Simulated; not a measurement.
NbRh:

```
CELL_PARAMETERS angstrom
2.84200 0.00000 0.00000
0.00000 2.84200 0.00000
0.00000 0.00000 3.80900
ATOMIC_POSITIONS crystal
Rh 0.50000 0.50000 0.50000
Nb 0.00000 0.00000 0.00000
```

* Program: an electronic-structure code
* Task: single point
* Functional: PBEsol
* Potentials or basis: built-in PAW
* Cutoff: 420 eV (not typed: the program's choice for these potentials)
* k mesh: 9 × 9 × 7
* Occupations: fermi-dirac, width 0.05 eV
* Spin: no spin polarisation

On this cell: pressure -1.0 GPa; largest force under 0.003 eV/Å; band gap on the k mesh none (metal or under the smearing width).

The same run follows on a disturbed copy (atoms moved at random, drawn with an rms of 0.05 Å):

```
Rh Nb
1.0
     2.84200    0.00000    0.00000
     0.00000    2.84200    0.00000
     0.00000    0.00000    3.80900
Rh Nb
1 1
Direct
  0.49796 0.49400 0.50008
  0.99886 0.01433 0.98273
```

Problem. What changes?

Solution. The energy (extrapolated to zero smearing) moves by +12.3 meV/atom; pressure -0.4 GPa; largest force 0.597 eV/Å; band gap on the k mesh none (metal or under the smearing width).

Forces on the atoms (eV/Å):
```
Rh   0.011  0.256 -0.539
Nb  -0.011 -0.256  0.539
```

Stress tensor (GPa, compression positive):
```
-1.50  0.00 -0.02
 0.00 -1.59 -0.55
-0.02 -0.55  1.82
```

Caveats: the PAW data sets come from PBE, with cores solved anew for the run's functional, which leaves a small shift of forces and pressure.

Timing: of two timed runs behind this (PBEsol single point; inputs of 2 atoms), the shorter needed 3 s of wall time and the longer 16 s, on one thread of Intel Xeon at 2.3 GHz. Launch command: `dft run input.yaml --threads 1 --pin off --max-ram 3584MiB --backend cpu --events-out ev --progress --plain --runs-dir out`. The hosts were shared with other jobs. The program was a development build.
